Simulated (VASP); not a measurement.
Input of a VASP 6.6.1 run:

Contents of INCAR:

```
  PREC = Accurate
  ENCUT = 900
  EDIFF = 1E-8
  ISMEAR = 0
  SIGMA = 0.02
  LREAL = F
  LASPH = T
  NELM = 100
  ALGO = Normal
  ISIF = 2
  LWAVE = F
  LCHARG = F
  GGA = PE
  NBANDS = 20
  ADDGRID = F
```

Contents of KPOINTS:

```
Automatic mesh
0
Gamma
  7 7 7
```

The input POSCAR:

```
HgF2
1.0
    0.0000000000      2.7700000000      2.7700000000
    2.7700000000      0.0000000000      2.7700000000
    2.7700000000      2.7700000000      0.0000000000
Hg F
1 2
Direct
   -0.0396550000     -0.0007140000      0.0220410000
    0.7440020000      0.7185780000      0.7602890000
    0.2713500000      0.2646780000      0.2444960000
```

Potentials or basis: VASP PAW PBE potentials, release 64 (Hg, F).

Command:

```sh
$ cat potpaw_PBE.64/Hg/POTCAR potpaw_PBE.64/F/POTCAR > POTCAR
$ mpirun -np 1 vasp_std > vasp.out
```

Task: Estimate the pressure.

Result: 8.4 GPa.

Task: Predict the largest force.

Result: 1.031 eV/Å.

Task: What does it give for the band gap on the k mesh?

Result: 0.78 eV, direct.

Stress tensor (GPa, compression positive):
```
 8.20 -1.96 -1.30
-1.96  7.98  0.21
-1.30  0.21  8.95
```

Caveat: spin-orbit coupling is left out, which moves the levels of the heavy elements.

Time and hardware: the PBE single point behind this (3 atoms in its input) took 4.8 min of wall time on one MPI rank of Intel Xeon Platinum 8375C (Ice Lake). The host was shared with other jobs.
